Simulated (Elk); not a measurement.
# Ce3Sn: Kohn–Sham core eigenvalues

```
Ce Sn
1.0
     4.92700    0.00000    0.00000
     0.00000    4.92700    0.00000
     0.00000    0.00000    4.92700
Ce Sn
3 1
Direct
  0.00000 0.50000 0.50000
  0.50000 0.00000 0.50000
  0.50000 0.50000 0.00000
  0.00000 0.00000 0.00000
```

Atoms are numbered in the order listed.

Conventional cell: a = 4.927 Å, b = 4.927 Å, c = 4.927 Å, α = 90.00°, β = 90.00°, γ = 90.00°. Ce (atom 1) has 8 Ce at 3.48 Å and 4 Sn at 3.48 Å as nearest neighbours. Sn (atom 4) is surrounded by 12 Ce at 3.48 Å.

The geometry is COD entry 1524382, unchecked; take it as a test cell.

Semilocal functionals without a Hubbard term describe localised f shells poorly; where the shell is localised, the real material differs.

Runs of this kind can end on a higher state of the open shell or of the magnetic order, so this needn't be the ground state of the method.

Theory: Elk 11.2.3 with local patches, DFT, PBE, all-electron APW+lo, Dirac cores, scalar-relativistic bands.

Settings: a Γ-centred 6×6×6 k mesh, Fermi–Dirac smearing of 0.0816 eV, R·Kmax = 8 on the mean sphere radius, lmax = 10, spin-polarised from start moments Ce1 up, Ce2 up, Ce3 up, ending with a cell moment of 3.12 μB; no run of a second program bears this one out, and levels, gaps and moments can depend on Elk's basis and start.

Levels are Kohn–Sham eigenvalues in eV below the Fermi level. Cores are solved by the Dirac equation on point nuclei, without Breit or QED terms; the bands are scalar-relativistic. These are initial-state values: measured binding energies are usually larger (except deep s levels of the heaviest atoms), while splittings and shifts carry over better.

Ce1 (sphere radius 2.80 bohr, 55.79 e inside): 1s 40230.3, 2s 6433.7, 2p1/2 6073.7, 2p3/2 5627.1, 3s 1380.74, 3p1/2 1228.36, 3p3/2 1140.59, 3d3/2 874.33, 3d5/2 855.49, 4s 274.57, 4p1/2 217.98, 4p3/2 199.12, 4d3/2 106.24, 4d5/2 102.93
Sn4 (sphere radius 2.60 bohr, 48.20 e inside): 1s 28990.6, 2s 4371.0, 2p1/2 4082.5, 2p3/2 3851.8, 3s 839.40, 3p1/2 722.21, 3p3/2 680.09, 3d3/2 473.05, 3d5/2 464.36, 4s 128.62

What are the spin–orbit splittings of the core shells of Sn4?

2p 230.7 eV, 3p 42.1 eV, 3d 8.7 eV.

The Elk run behind this (4 atoms in its input) took 6.4 min of wall time on one thread (processor not recorded).
